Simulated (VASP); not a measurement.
# MgSe (Fm-3m) in VASP: settings compared

The runs below take MgSe through single point, relaxation of cell and atoms, with PBE, HSE06.

Everything below comes from runs of VASP 6.6.1. Logs are shortened: lines on timing, memory, paths and dates and some standing lists are left out, and cuts for length are marked.

**1. The crystal as given**

Symmetry: Fm-3m, No. 225, cubic system. Conventional cell: a = 5.451 Å, b = 5.451 Å, c = 5.451 Å, α = 90.00°, β = 90.00°, γ = 90.00°. Se (site symmetry m-3m) has 6 Mg at 2.73 Å as nearest neighbours. Around Mg (site symmetry m-3m) lie 6 Se at 2.73 Å.

**2. Single point, PBE**

The input, INCAR:

```
ALGO = Normal ; EDIFF = 1E-6
ENCUT = 450 ; GGA = PE
ISIF = 2 ; ISMEAR = 0
LASPH = True ; LCHARG = True
LELF = True ; LREAL = False
LVHAR = True ; LWAVE = False
NBANDS = 11 ; NELM = 60
PREC = Accurate ; SIGMA = 0.02
```

The input, KPOINTS:

```
k-points
0
Gamma
  4 4 4
```

The input, POSCAR:

```
MgSe
1.0
    0.0000000000      2.7255000000      2.7255000000
    2.7255000000      0.0000000000      2.7255000000
    2.7255000000      2.7255000000      0.0000000000
Se Mg
1 1
Direct
    0.5000000000      0.5000000000      0.5000000000
    0.0000000000      0.0000000000      0.0000000000
```

Potentials or basis: VASP PAW PBE potentials, release 64 (Se_GW, Mg_GW).

On the command line:

```
$ cat potpaw_PBE.64/Se_GW/POTCAR potpaw_PBE.64/Mg_GW/POTCAR > POTCAR
$ mpirun -np 1 vasp_std > vasp.out
```

OUTCAR:

```text
EDIFF = 1E-6
   ENCUT = 450
   GGA = PE
   ISIF = 2
   ISMEAR = 0
   LASPH = True
   LREAL = False
   NELM = 60
   PREC = Accurate

 ion  position               nearest neighbor table
   1  0.500  0.500  0.500-
   2  0.000  0.000  0.000-

  LATTYP: Found a face centered cubic cell.
 ALAT       =     5.4510000000

  Lattice vectors:

 A1 = (   0.0000000000,   2.7255000000,   2.7255000000)
 A2 = (   2.7255000000,   0.0000000000,   2.7255000000)
 A3 = (   2.7255000000,   2.7255000000,   0.0000000000)

Analysis of symmetry for initial positions (statically):
=====================================================================
 Subroutine PRICEL returns:
 Original cell was already a primitive cell.

 Routine SETGRP: Setting up the symmetry group for a
 face centered cubic supercell.

 Subroutine GETGRP returns: Found 48 space group operations
 (whereof 48 operations were pure point group operations)
 out of a pool of 48 trial point group operations.

The static configuration has the point symmetry O_h .

Analysis of symmetry for dynamics (positions and initial velocities):
=====================================================================
 Subroutine PRICEL returns:
 Original cell was already a primitive cell.

 Routine SETGRP: Setting up the symmetry group for a
 face centered cubic supercell.

 Subroutine GETGRP returns: Found 48 space group operations
 (whereof 48 operations were pure point group operations)
 out of a pool of 48 trial point group operations.

The dynamic configuration has the point symmetry O_h .

 Subroutine INISYM returns: Found 48 space group operations
 (whereof 48 operations are pure point group operations),
 and found     1 'primitive' translations

----------------------------------------------------------------------------------------

                                     Primitive cell

  volume of cell :      40.4919

  direct lattice vectors                    reciprocal lattice vectors
     0.000000000  2.725500000  2.725500000    -0.183452578  0.183452578  0.183452578
     2.725500000  0.000000000  2.725500000     0.183452578 -0.183452578  0.183452578
     2.725500000  2.725500000  0.000000000     0.183452578  0.183452578 -0.183452578

  length of vectors
     3.854439064  3.854439064  3.854439064     0.317749185  0.317749185  0.317749185

  position of ions in fractional coordinates (direct lattice)
     0.500000000  0.500000000  0.500000000
     0.000000000  0.000000000  0.000000000

[... 67 lines left out ...]
   POTIM  = 0.5000    time-step for ionic-motion
   TEBEG  =    0.0;   TEEND  =   0.0 temperature during run
   PSTRESS=    0.0 pullay stress
   NELECT =       8.0000    total number of electrons
   NUPDOWN=      -1.0000    fix difference up-down
   EMIN   =  10.00;   EMAX   =-10.00  energy-range for DOS
   EFERMI =   0.00;   METHOD = LEGACY
   ISMEAR =     0;   SIGMA  =   0.02  broadening in eV -4-tet -1-fermi 0-gaus
   EFERMI_NEDOS =   21; number of points for ismear=-14 and -15
   IALGO  =     38    algorithm
   IMIX   =      4    mixing-type and parameters
     AMIX     =   0.40;   BMIX     =  1.00
     AMIX_MAG =   1.60;   BMIX_MAG =  1.00
  volume/ion in A,a.u.               =      20.25       136.63
  Fermi-wavevector in a.u.,A,eV,Ry     =   0.953488  1.801831 12.369596  0.909140
  Thomas-Fermi vector in A             =   2.082148
   LORBIT       =      0    0 simple, 1 ext, 2 COOP (PROOUT), +10 PAW based schemes
   GGA     = PE    functional components
   LHFCALC =     F    Hartree Fock is set to
   AEXX    =    0.0000 exact exchange contribution
   IVDW    =     0    specifies the selected vdW correction
   LEPSILON=     F    determine dielectric tensor
   LRPA    =     F    only Hartree local field effects (RPA)
 non-spin polarized calculation
 Gauss-broadening in eV      SIGMA  =   0.02
  energy-cutoff  :      450.00
  volume of cell :       40.49
 maximum number of plane-waves:       893
 NGX is ok and might be reduce to    28
   NGX = 13   NGY = 13   NGZ = 13

 number of electron       7.9999998 magnetization

 Free energy of the ion-electron system (eV)
  ---------------------------------------------------
  ext. energy  EPLUGINS =         0.00000000
  ---------------------------------------------------
  free energy    TOTEN  =        -7.41523483 eV

  energy without entropy =       -7.41523483  energy(sigma->0) =       -7.41523483

 E-fermi :   3.3865     XC(G=0):  -9.4788

 val. band max:        3.2625656964   @ k =   0.0000   0.0000   0.0000
 cond. band min:       5.0291897929   @ k =   0.5000   0.5000   0.0000
 fundamental gap:      1.7666240965
 Fermi energy:         3.3864545827

 k-point     1 :       0.0000    0.0000    0.0000
  band No.  band energies     occupation
      1      -9.6814      2.00000
      2       3.2626      2.00000
      3       3.2626      2.00000
      4       3.2626      2.00000
      5       5.8299      0.00000
      6      10.6511      0.00000
      7      10.6511      0.00000
      8      10.6511      0.00000
      9      13.2092      0.00000
     10      13.2092      0.00000
     11      14.2224      0.00000
[... 85 lines left out ...]
 k-point     8 :      -0.2500    0.5000    0.2500
  band No.  band energies     occupation
      1      -8.1930      2.00000
      2      -0.0694      2.00000
      3      -0.0694      2.00000
      4       0.6940      2.00000
      5       7.7782      0.00000
      6      10.2047      0.00000
      7      10.8183      0.00000
      8      10.8183      0.00000
      9      16.3369      0.00000
     10      16.3369      0.00000
     11      18.0103      0.00000

------------------------ aborting loop because EDIFF is reached ----------------------------------------

  FORCE on cell =-STRESS in cart. coord.  units (eV):
  Direction    XX          YY          ZZ          XY          YZ          ZX
  --------------------------------------------------------------------------------------
  -------------------------------------------------------------------------------------
  Total        0.5759884      0.5759884      0.5759884      0.0000000      0.0000000     -0.0000000
  in kB       22.7905999     22.7905999     22.7905999      0.0000000      0.0000000     -0.0000000
  external PRESSURE =      22.7905999 kB  Pullay stress =       0.0000000 kB

 VOLUME and BASIS-vectors are now :
 -----------------------------------------------------------------------------
  energy-cutoff  :      450.00
  volume of cell :       40.49
      direct lattice vectors                 reciprocal lattice vectors
     0.000000000  2.725500000  2.725500000    -0.183452578  0.183452578  0.183452578
     2.725500000  0.000000000  2.725500000     0.183452578 -0.183452578  0.183452578
     2.725500000  2.725500000  0.000000000     0.183452578  0.183452578 -0.183452578

 POSITION                                       TOTAL-FORCE (eV/Angst)
 -----------------------------------------------------------------------------------
      2.72550      2.72550      2.72550        -0.000000     -0.000000     -0.000000
      0.00000      0.00000      0.00000         0.000000      0.000000      0.000000
 -----------------------------------------------------------------------------------
    total drift:                                0.000000      0.000000      0.000000

  FREE ENERGIE OF THE ION-ELECTRON SYSTEM (eV)
  ---------------------------------------------------
  free  energy   TOTEN  =        -7.4152348301 eV

  energy  without entropy=       -7.4152348301  energy(sigma->0) =       -7.41523483
```

OSZICAR:

```text
N       E                     dE             d eps       ncg     rms          rms(c)
DAV:   1     0.203067796176E+02    0.20307E+02   -0.36518E+03   192   0.593E+02
DAV:   2    -0.626975248575E+01   -0.26577E+02   -0.25005E+02   236   0.882E+01
DAV:   3    -0.771079610455E+01   -0.14410E+01   -0.14379E+01   217   0.230E+01
DAV:   4    -0.773661959506E+01   -0.25823E-01   -0.25822E-01   214   0.299E+00
DAV:   5    -0.773711476188E+01   -0.49517E-03   -0.49516E-03   236   0.399E-01    0.239E+00
DAV:   6    -0.746200208989E+01    0.27511E+00   -0.46474E-01   210   0.259E+00    0.115E+00
DAV:   7    -0.741541196671E+01    0.46590E-01   -0.22973E-01   233   0.193E+00    0.428E-01
DAV:   8    -0.741533709159E+01    0.74875E-04   -0.10162E-02   202   0.569E-01    0.552E-02
DAV:   9    -0.741522109007E+01    0.11600E-03   -0.50779E-04   209   0.107E-01    0.137E-02
DAV:  10    -0.741523882638E+01   -0.17736E-04   -0.55487E-05   197   0.407E-02    0.106E-02
DAV:  11    -0.741523478812E+01    0.40383E-05   -0.14264E-05   215   0.154E-02    0.171E-03
DAV:  12    -0.741523483006E+01   -0.41941E-07   -0.58115E-07   121   0.427E-03
   1 F= -.74152348E+01 E0= -.74152348E+01  d E =-.114555E-19
```

It took 6.3 s on 1 thread of Intel Xeon Platinum 8259CL at 2.50GHz (Skylake/Cascade Lake), shared host; peak memory 0.15 GiB.

Results:

```yaml
Free_energy: -7.4152 eV
Pressure: 2.3 GPa
Band_gap_on_the_k_mesh: 1.77 eV, indirect (least direct gap 2.57 eV)
```

Caveat: the k mesh is coarse (spacing up to 0.50 Å⁻¹), so the values aren't converged. A hybrid or GW would open this gap; PBE tends to underestimate it.

**3. Relaxation of cell and atoms, HSE06**

POSCAR is that of step 2.

The input, INCAR.step1:

```
SYSTEM = MgSe
PREC = Accurate
ENCUT = 600
EDIFF = 1E-5
ISMEAR = 0
SIGMA = 0.02
LREAL = .FALSE.
LASPH = .TRUE.
NELM = 80
ALGO = Normal
LWAVE = .TRUE.
LCHARG = .FALSE.
GGA = PE
KPAR = 4
```

The input, INCAR.step2:

```
SYSTEM = MgSe
PREC = Accurate
ENCUT = 600
EDIFF = 1E-6
ISMEAR = 0
SIGMA = 0.02
LREAL = .FALSE.
LASPH = .TRUE.
NELM = 80
ALGO = Normal
ISIF = 3
LWAVE = .FALSE.
LCHARG = .FALSE.
GGA = PE
LHFCALC = .TRUE.
HFSCREEN = 0.2
PRECFOCK = Fast
IBRION = 2
NSW = 40
EDIFFG = -0.01
ISTART = 1
KPAR = 4
```

The input, KPOINTS:

```
regular mesh
0
G
  6 6 6
  0 0 0
```

Potentials or basis: VASP PAW PBE potentials, release 64 (Se, Mg).

On the command line:

```
$ cat potpaw_PBE.64/Se/POTCAR potpaw_PBE.64/Mg/POTCAR > POTCAR
$ cp INCAR.step1 INCAR
$ mpirun -np 4 vasp_std > vasp.out
$ cp INCAR.step2 INCAR
$ mpirun -np 4 vasp_std > vasp.out
```

Run time: 94 s. Hardware: 4 MPI ranks of Intel Xeon Platinum 8488C (Sapphire Rapids), shared host; peak memory 0.28 GiB.

The run converged. Its results:

- Free energy: -8.7853 eV
- Relaxed volume: 20.33 Å³/atom
- Relaxed cell: a = 3.859 Å, b = 3.859 Å, c = 3.859 Å, α = 60.00°, β = 60.00°, γ = 60.00°
- Space group after relaxing (to 0.05 Å): Fm-3m (No. 225)
- Energy gained by relaxing: 0.0 meV/atom
- Ionic steps: 2
- Pressure after relaxing: 0.0 GPa
- Band gap on the k mesh: 2.66 eV, indirect (least direct gap 3.57 eV)

Final structure:
```
Se Mg
1.0
     0.00000    2.72907    2.72907
     2.72907    0.00000    2.72907
     2.72907    2.72907    0.00000
Se Mg
1 1
Cartesian
  2.7291 2.7291 2.7291
  0.0000 0.0000 0.0000
```

Levels at points of the mesh, in eV from the valence-band top:
```csv
k point,band 2,band 3,band 4,band 5,band 6,band 7
"(0.00, 0.00, 0.00)",0.00,0.00,0.00,3.57,8.46,8.46
"(0.50, 0.00, 0.00)",-5.37,-0.63,-0.63,4.75,7.13,7.13
"(0.50, 0.50, 0.00)",-4.64,-1.94,-1.94,2.66,4.83,13.13
```

Caveat: the PAW data sets were made with another functional, which shifts forces and pressure a little.

**4. The reference run**

An earlier run on the cell as given: functional PBE; potentials or basis VASP PAW PBE potentials, release 64 (Se, Mg); cutoff 520 eV; k mesh 8 × 8 × 8; occupations fermi-dirac, width 0.05 eV; no spin polarisation.

* Pressure: 1.9 GPa
* Band gap on the k mesh: 1.80 eV, indirect (least direct gap 2.60 eV)

**5. Summary**

```csv
task,level,potentials or basis,cell,k mesh,cutoff (eV),smearing,ladder,grid for exact exchange (PRECFOCK),screening parameter,mesh quality,gap on the mesh (eV),pressure (GPa)
single point,PBE,"VASP PAW PBE potentials, release 64 (Se_GW, Mg_GW)",as given,4 × 4 × 4,450,gaussian 0.02 eV,-,-,-,coarse,1.77,2.3
relaxation of cell and atoms,HSE06,"VASP PAW PBE potentials, release 64 (Se, Mg)",relaxed,6 × 6 × 6,600,gaussian 0.02 eV,gaps,Fast,0.2 1/A,not flagged,2.66,0.0
single point,PBE,"VASP PAW PBE potentials, release 64 (Se, Mg)",as given,8 × 8 × 8,520,fermi-dirac 0.05 eV,-,-,-,not flagged,1.80,1.9
```

Alike in all rows: no spin polarisation.

Caveats: some runs use coarse meshes; the PAW data sets were made with another functional, which shifts forces and pressure a little (some runs).

Absolute energies hang on the potentials; compare differences alone.
